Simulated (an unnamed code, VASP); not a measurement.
Ni2H in VASP and in the unnamed code

```
Ni H
1.0
     2.51556    0.00000    0.00000
    -1.25778    2.17854    0.00000
     0.00000    0.00000    4.18371
Ni H
2 1
Direct
  0.00000 0.00000 0.77057
  0.66667 0.33333 0.28870
  0.33333 0.66667 0.02474
```

The cell comes from a database or a generator and needn't be the stable form of this composition.

Alike in both runs: task single point; functional PBEsol; k mesh 12 × 12 × 7; occupations gaussian, width 0.1 eV; collinear spin, ferromagnetic start.

|  | VASP | unnamed code |
| --- | --- | --- |
| version | VASP 6.6.1 | unnamed code |
| potentials or method | VASP PAW PBE potentials, release 54 (Ni, H) | unnamed-code PAW |
| plane-wave cutoff (eV) | 520 | 420 |
| valence electrons in the cell | 21 | 37 |

The unnamed code gave:

| Property | Result |
| --- | --- |
| gap on the k mesh at the Fermi level (eV) | none |
| pressure (GPa) | -1.6 |
| largest component of the traceless stress (GPa) | 0.53 |
| rms of the force components (eV/Å) | 0.015 |
| net moment per atom (μB) | 0.14 |
| size of the moment on the site where the two differ most (μB) | 0.23 |

What did VASP give for the same quantities?

gap on the k mesh at the Fermi level (eV): none; pressure (GPa): -1.6; largest component of the traceless stress (GPa): 0.68; rms of the force components (eV/Å): 0.017; net moment per atom (μB): 0.11; size of the moment on the site where the two differ most (μB): 0.19.

Site moments also hang on the region over which each program counts them. Atom by atom the forces differ by 0.005 eV/Å (rms over components). A gap of «none» marks a metal or a gap that the smearing closes. The two sets of potentials don't hold the same shells in valence.

Caveats: the PAW data sets were made with another functional, which shifts forces and pressure a little (VASP); the PAW data sets come from PBE, with cores solved anew for the run's functional, which leaves a small shift of forces and pressure (unnamed code).

How long it took:

|  | VASP | unnamed code |
| --- | --- | --- |
| wall time | not given | 14 s |
| run on | 1 core | 2 threads |
| processor | Intel Xeon Platinum 8488C (Sapphire Rapids) | Arm Neoverse V1 |
| launch command | `python run.py` | `dft run input.yaml --threads 2 --pin off --max-ram 5632MiB --backend cpu --events-out ev --progress --plain --runs-dir out` |

Each time is that of a single run on a shared host, so it is rough. A time includes anything else that the run computed. The unnamed code was a development build. These times show the scale of the cost.
